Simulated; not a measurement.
Runs of the program on GdZn. The structure is cubic, space group Pm-3m (No. 221). Conventional cell: a = 3.618 Å, b = 3.618 Å, c = 3.618 Å, α = 90.00°, β = 90.00°, γ = 90.00°. Around Gd (site symmetry m-3m) lie 8 Zn at 3.13 Å. Zn (site symmetry m-3m) is surrounded by 8 Gd at 3.13 Å.

```csv
potentials or basis,spin,k mesh,cutoff (eV),basis error allowed,pressure (GPa),moment (μB)
"all-electron LAPW, non-relativistic","collinear, ferromagnetic start",7 × 7 × 7,196,0.001 eV/atom,(a),(b)
all-electron PAW datasets made for the crystal,"collinear, ferromagnetic start",7 × 7 × 7,280,-,-3.7,7.43
"all-electron LAPW, relativistic spinors","non-collinear, ferromagnetic start, SOC",5 × 5 × 5,197,0.001 eV/atom,-3.8,7.54
"all-electron LAPW, scalar-relativistic","collinear, ferromagnetic start",7 × 7 × 7,197,0.001 eV/atom,-3.7,7.43
"all-electron LAPW, scalar-relativistic","collinear, ferromagnetic start",5 × 5 × 5,197,0.001 eV/atom,-3.7,7.58
"all-electron LAPW, inner shells corrected to Dirac's equation","collinear, ferromagnetic start",7 × 7 × 7,197,0.001 eV/atom,-3.7,7.43
```

Alike in all rows: task band structure; level PBEsol; cell as given; smearing fermi-dirac 0.05 eV.

Q: Fill in the values left out.

A: (a) 2.2; (b) 6.55.

Caveats: an open f shell can end in a state above the lowest; the k mesh is thin for a metal, which can move the energy by tens of meV per atom (some runs); relativity is left out, which matters for the heavier elements (some runs); the magnetic state may not be the lowest (some runs).

The runs don't all hold the same shells in valence.

Wall times with 2 atoms in the input: PBEsol band structure (5 runs), 37 to 54 s each; PBEsol band structure with spin-orbit coupling, 3.9 min. They ran on 2 threads of Intel Xeon at 2.5 GHz (Skylake/Cascade Lake). Launch command: `dft run input.yaml --threads 2 --pin off --max-ram 6144MiB --backend cpu --events-out ev --progress --plain --runs-dir out`. This isn't a like-for-like benchmark. The hosts were shared, and the program was a development build.
